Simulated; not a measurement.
# SmB2 (P6/mmm): single point with PBE

Aim: the single point of SmB2 with PBE.

All numbers are computed with an electronic-structure code; they aren't measurements. Logs are shortened: lines on timing, memory, paths and dates and some standing lists are left out, and cuts for length are marked.

### 1 The structure

Symmetry: P6/mmm, No. 191, hexagonal system. The conventional cell has a = 3.334 Å, b = 3.334 Å, c = 4.031 Å, α = 90.00°, β = 90.00°, γ = 120.00°. Sm (site symmetry 6/mmm) has 12 B at 2.79 Å as nearest neighbours. B (site symmetry -6m2) is surrounded by 3 B at 1.92 Å.

The cell comes from a database or a generator and needn't be the stable form of this composition.

### 2 Single point, PBE, collinear spin, ferromagnetic start

Input file input.yaml:

```yaml
crystal:
  lattice:
    - [3.3341442581, 0.0, 0.0]
    - [-1.6670721291, 2.8874536274, 0.0]
    - [0.0, 0.0, 4.03079]
  atoms:
    - { symbol: Sm, position: [0.0, 0.0, 0.0], spin: 6.5 }
    - { symbol: B, position: [0.6666666667, 0.3333333333, 0.5] }
    - { symbol: B, position: [0.3333333333, 0.6666666667, 0.5] }
hamiltonian:
  xc: pbe
  pseudopotentials: { kind: paw }
magnetization:
  spin_polarized: true
kpoints:
  mp_grid: { grid: [9, 9, 7] }
scf:
  occupations: { method: fermi_dirac, width: 0.05 }
output:
  forces: true
  stress: true
  eigenvalues: true
```

Potentials or basis: built-in PAW.

Run with:

```
dft run input.yaml --threads 2 --pin off --max-ram 5120MiB --backend cpu --events-out ev --progress --plain --runs-dir out
```

Standard output:

```text
Warning: where this run starts from atoms, the 4f shell of Sm (site 0, from 0) starts with a moment of 5.22 μB, by Hund's first rule and in the place of the 6.50 μB that the deck gives it, the electrons of either spin spread evenly over its orbitals. The first iterations hold it so, then one of them chooses the order of the orbitals in the run's own bands; that SCF has its whole band count from the start. To start from spheres of the given moment, with no order chosen, type scf.initial_density.shell_occupations: []
Warning: RAYON_NUM_THREADS=2 ignored (pool sized by the plan → 2); use --threads N
Engine: dft, aarch64-unknown-linux-gnu
Pseudopotentials: kind: paw
Pseudopotential: Sm, paw, valence charge 16, recommended cutoff 420 eV (normal), Sm.paw
Pseudopotential: B, paw, valence charge 3, recommended cutoff 420 eV (normal), B.paw
Functional definition: PBE
  parameter kappa = 0.804
  parameter beta = 0.06672455060314922
  exchange = pbe_x(kappa = kappa, mu = beta*pi^2/3)
  correlation = pbe_c(beta = beta)
Crystal: 3 atoms, lattice volume = 38.805 Å³
Basis set: ecut = 420 eV, 769 PW (Γ), exchange–correlation on 48×48×54 points (8 copies of the dense FFT grid, shifted against one another)
Bands: 19, of which v1, the nominal top of the filled ones, is band 11 counted from 1 (10 counted from 0)
Symmetry: 24 space group operations
Space group: P6/mmm (ITA 191), of the structure as read, at distance tolerance 3.4e-5 Å
Magnetic group: BNS 191.233 (UNI 1463), of the structure as read, at distance tolerance 3.4e-5 Å
k-points: 48 of 567
Non-local potential: Sm, projectors of the file, l = 0: 3, l = 1: 2, l = 2: 2, l = 3: 3
Non-local potential: B, projectors of the file, l = 0: 2, l = 1: 2, l = 2: 1
PAW form: soft (Blöchl's): semilocal exchange-correlation on the pseudo side does not see the compensation charge
PAW one-centre angular grid: Sm, 590 points (default); XC on 64 Gauss nodes
PAW one-centre angular grid: B, 110 points (default); XC on 64 Gauss nodes
Initial density: superposition of atomic densities (chi_scale 0.1, normalization cell, long waves kept (reshape's long-wave potential 0.00 eV rms))
Initial wavefunctions: pseudopotential atomic-orbital guess
Functional: x = pbe(κ = 0.804, μ = 0.2195149727645171), c = pbe(β = 0.06672455060314922)
SCF iter   1: F=—  HF=-8557.114337 eV  |F-HF|=—  |Δ(HF+E_count)|=         —  Δρ=2.06e-2 (↑1.96e-2 ↓2.06e-2)  dr2=7.30e-1  dr2_m=1.67e-2  M=5.353 μB ∫|m|=5.440 μB  β_m=0.30  ethr=3.10e-3  ⟨swp⟩=5.7  Hψ=8081  notcnv=0
preconditioner: auto → none  [metal: Δε(μ)=0.018 eV  Ē_g=10.657 eV  σ=0.050 eV  W_gap=0.09  n_scr=8 (ndim 8)  ℏωp=26.7 eV  f_vac=0.000  D(μ)=10.24/eV (n_scr^D=224)  sad-step TF]
SCF iter   2: F=—  HF=-8557.156532 eV  |F-HF|=—  |Δ(HF+E_count)|=   4.22e-2  Δρ=1.56e-2 (↑1.27e-2 ↓1.56e-2)  dr2=3.42e-1  dr2_m=9.27e-3  M=5.410 μB ∫|m|=5.511 μB  β_m=0.61  ethr=3.10e-3  ⟨swp⟩=1.9  Hψ=3010  notcnv=0  defer=73
SCF iter   3: F=—  HF=-8557.067730 eV  |F-HF|=—  |Δ(HF+E_count)|=   8.88e-2  Δρ=3.59e-3 (↑2.85e-3 ↓3.59e-3)  dr2=5.87e-3  dr2_m=1.83e-3  M=5.550 μB ∫|m|=5.693 μB  β_m=0.59  ethr=1.55e-3  ⟨swp⟩=2.4  Hψ=3122  notcnv=0  defer=115
SCF iter   4: F=—  HF=-8557.195540 eV  |F-HF|=—  |Δ(HF+E_count)|=         —  Δρ=1.06e-2 (↑1.06e-2 ↓2.04e-3)  dr2=1.10e-2  dr2_m=1.10e-2  M=5.612 μB ∫|m|=5.762 μB  β_m=0.59  ethr=2.67e-5  ⟨swp⟩=2.3  Hψ=3692  notcnv=0  defer=115
Mixer restart at iter 4: flushing history
iteration 4: the lowest order of the open f orbitals that was found in this iteration's bands is taken; no other order was found there
SCF iter   5: F=—  HF=-8557.071260 eV  |F-HF|=—  |Δ(HF+E_count)|=         —  Δρ=5.12e-2 (↑5.12e-2 ↓5.87e-3)  dr2=9.29e-1  dr2_m=2.44e-1  M=5.966 μB ∫|m|=6.150 μB  β_m=0.59  ethr=2.67e-5  ⟨swp⟩=2.5  Hψ=3975  notcnv=0  defer=115
Mixer restart at iter 5: flushing history
SCF iter   6: F=—  HF=-8557.302820 eV  |F-HF|=—  |Δ(HF+E_count)|=         —  Δρ=5.97e-2 (↑5.97e-2 ↓1.15e-2)  dr2=2.21e0  dr2_m=2.35e-1  M=5.704 μB ∫|m|=5.795 μB  β_m=0.59  ethr=2.67e-5  ⟨swp⟩=5.4  Hψ=7679  notcnv=0  defer=136
Mixer restart at iter 6: flushing history
SCF iter   7: F=—  HF=-8557.696266 eV  |F-HF|=—  |Δ(HF+E_count)|=   3.93e-1  Δρ=5.88e-2 (↑5.88e-2 ↓1.60e-2)  dr2=3.03e0  dr2_m=2.11e-1  M=5.967 μB ∫|m|=6.161 μB  β_m=0.40  ethr=2.67e-5  ⟨swp⟩=5.1  Hψ=7960  notcnv=0  defer=115
SCF iter   8: F=—  HF=-8557.022664 eV  |F-HF|=—  |Δ(HF+E_count)|=   6.74e-1  Δρ=3.45e-3 (↑3.45e-3 ↓1.46e-3)  dr2=5.98e-3  dr2_m=7.91e-4  M=5.823 μB ∫|m|=5.975 μB  β_m=0.39  ethr=2.67e-5  ⟨swp⟩=4.3  Hψ=6388  notcnv=0  defer=124
SCF iter   9: F=—  HF=-8557.016967 eV  |F-HF|=—  |Δ(HF+E_count)|=   5.70e-3  Δρ=1.85e-3 (↑1.85e-3 ↓7.07e-4)  dr2=1.05e-3  dr2_m=3.83e-4  M=5.811 μB ∫|m|=5.963 μB  β_m=0.69  ethr=2.67e-5  ⟨swp⟩=2.3  Hψ=4147  notcnv=0  defer=118
SCF iter  10: F=—  HF=-8557.029555 eV  |F-HF|=—  |Δ(HF+E_count)|=   1.26e-2  Δρ=2.33e-3 (↑2.33e-3 ↓1.11e-3)  dr2=3.45e-3  dr2_m=5.04e-4  M=5.788 μB ∫|m|=5.952 μB  β_m=0.80  ethr=4.79e-6  ⟨swp⟩=2.1  Hψ=3904  notcnv=0  defer=118
SCF iter  11: F=—  HF=-8557.030014 eV  |F-HF|=—  |Δ(HF+E_count)|=   4.59e-4  Δρ=8.30e-4 (↑8.30e-4 ↓6.10e-4)  dr2=5.11e-4  dr2_m=9.15e-5  M=5.778 μB ∫|m|=5.939 μB  β_m=0.90  ethr=4.79e-6  ⟨swp⟩=2.0  Hψ=3497  notcnv=0  defer=118
SCF iter  12: F=—  HF=-8557.030003 eV  |F-HF|=—  |Δ(HF+E_count)|=   1.10e-5  Δρ=1.39e-4 (↑1.39e-4 ↓7.61e-5)  dr2=5.38e-6  dr2_m=2.13e-6  M=5.773 μB ∫|m|=5.929 μB  β_m=0.82  ethr=2.32e-6  ⟨swp⟩=2.1  Hψ=3252  notcnv=0  defer=117
SCF iter  13: F=—  HF=-8557.029483 eV  |F-HF|=—  |Δ(HF+E_count)|=   5.20e-4  Δρ=5.59e-5 (↑5.59e-5 ↓3.80e-5)  dr2=8.74e-7  dr2_m=7.04e-7  M=5.772 μB ∫|m|=5.928 μB  β_m=0.91  ethr=2.45e-8  ⟨swp⟩=2.0  Hψ=2899  notcnv=0  defer=117
SCF iter  14: F=—  HF=-8557.029487 eV  |F-HF|=—  |Δ(HF+E_count)|=   3.45e-6  Δρ=1.73e-5 (↑1.73e-5 ↓1.21e-5)  dr2=5.65e-8  dr2_m=6.83e-8  M=5.771 μB ∫|m|=5.926 μB  β_m=0.95  ethr=3.97e-9  ⟨swp⟩=2.0  Hψ=2967  notcnv=0  defer=117
SCF iter  15: F=—  HF=-8557.029487 eV  |F-HF|=—  |Δ(HF+E_count)|=   3.25e-7  Δρ=5.09e-6 (↑5.09e-6 ↓3.91e-6)  dr2=1.67e-8  dr2_m=4.36e-9  M=5.770 μB ∫|m|=5.925 μB  β_m=0.97  ethr=2.57e-10  ⟨swp⟩=2.1  Hψ=2834  notcnv=0  defer=117
SCF iter  16: F=-8557.029487 eV  HF=-8557.029487 eV  |F-HF|=8.73e-9  |Δ(HF+E_count)|=   1.85e-8  Δρ=6.51e-6 (↑6.51e-6 ↓7.39e-7)  dr2=7.71e-9  dr2_m=3.91e-9  M=5.770 μB ∫|m|=5.925 μB  ethr=7.57e-11  ⟨swp⟩=5.1  Hψ=7236  notcnv=0
SCF 1 converged in 16 iterations: F = -8557.029487 eV  dr2 = 7.71e-9
SCF converged after 16 iterations
Magnetization: 5.7700 μB (13.8850 up, 8.1150 down)
Absolute magnetization: 5.9268 μB (∫|ρ↑−ρ↓|, with the PAW one-centre terms)
Spin contamination: 0.0794 ħ² per cell (⟨S²⟩ above its minimum at these occupations)
Per-site moments (μB) at R_I (Å): [(5.382465776176073, 1.1496340946105854), (-0.018908381280268366, 0.7940497475345353), (-0.018908381280268356, 0.7940497475345353)]
Free energy (F): -8557.029487 eV
Harris-Foulkes:  -8557.029487 eV  (|F-HF|=8.73e-9)
Internal energy: -8556.959600 eV  (E = F + TS)
E sigma→0 (E₀):  -8556.994543 eV
Entropy (-TS):   -0.069887 eV (-23.296 meV/atom)
Fermi energy:    13.436298 eV
--- Per-component energies (eV) ---
  E_band       = 75.601246
  E_kinetic    = 438.146254
  E_local      = -1353.481531  (includes V_loc(G=0)·N_el)
  E_nonlocal   = 405.279298
  E_hartree    = 534.660778
  E_xc         = -245.007343
  E_vxc        = -274.662045  (∫ρ·V_xc dr)
  E_paw        = -6373.644303  (= ΣΔE_a)
  E_vpaw       = -209.005048  (= ΣTr[D̂ρ^β])
  E_aug_tail   = -0.000006  (compensation charges beyond the density's cutoff)
  E_ewald      = -1962.912746
  E_smearing   = -0.069887  (= −TS)
  E_closure    = -0.000000  (closes the sum)
  Σ components = -8557.029487   (vs F -8557.029487, Δ=0.00e0)
--- Forces (eV/Å), atoms counted from 1 ---
  atom   1  Sm     0.00000000     0.00000000     0.00000000
  atom   2  B      0.00000000     0.00000000     0.00000000
  atom   3  B     -0.00000000    -0.00000000     0.00000000
  max |Σ_I F_I| component: 2.47e-32 eV/Å
--- Stress (GPa, compression-positive) ---
       -5.905292      -0.000000       0.000000
        0.000000      -5.905292       0.000000
        0.000000       0.000000       3.370675
  P = ⅓ Tr σ = -2.8133 GPa (-28.133 kbar)
--- Band table (eV; the first three rows and the last of 96) ---
  k-point 0 ↑: bands = ["-26.0798", "-5.6572", "-4.9002", "-4.9002", "3.0379", "11.9778", "12.4397", "12.7921", "12.7921", "12.8331", "12.9620", "12.9620", "13.1689", "13.1689", "13.2125", "13.9094", "18.4523", "18.4523", "18.8761"]
  k-point 1 ↑: bands = ["-26.0775", "-5.7472", "-4.8962", "-4.8962", "3.3332", "11.0486", "12.7106", "12.7106", "12.8349", "12.9316", "12.9796", "12.9796", "13.2126", "13.3913", "13.3913", "14.2346", "18.0614", "18.0614", "18.1689"]
  k-point 2 ↑: bands = ["-26.0723", "-5.9382", "-4.8870", "-4.8870", "4.0746", "9.8100", "12.6242", "12.6242", "12.8389", "13.0243", "13.0243", "13.1303", "13.2126", "13.8770", "13.8770", "15.0341", "17.0473", "17.0473", "17.1731"]
  k-point 47 ↓: bands = ["-23.3648", "-4.1549", "-4.1549", "-3.7261", "6.6575", "6.6575", "10.6139", "13.6924", "13.6924", "16.6739", "16.7121", "16.8207", "16.8207", "16.9518", "16.9518", "16.9702", "20.4483", "21.1121", "21.1121"]
```

It took 6.7 s on 2 threads of Arm Neoverse V2, shared host; peak memory 0.34 GiB.

Results:

```yaml
Free_energy: -8557.0295 eV
Pressure: -2.8 GPa
Band_gap_on_the_k_mesh: none (metal or under the smearing width)
Net_moment: 5.77 μB per cell
Absolute_moment: 5.93 μB per cell
Site_moments: Sm +5.38; B -0.02 μB
```

Stress tensor (GPa, compression positive):
```
-5.91  0.00  0.00
 0.00 -5.91  0.00
 0.00  0.00  3.37
```

Caveat: the magnetic or orbital state may not be the lowest; spin-orbit coupling is left out, which moves the levels of the heavy elements; without U or exact exchange the f levels are misplaced, which can close gaps and shift moments and volumes.
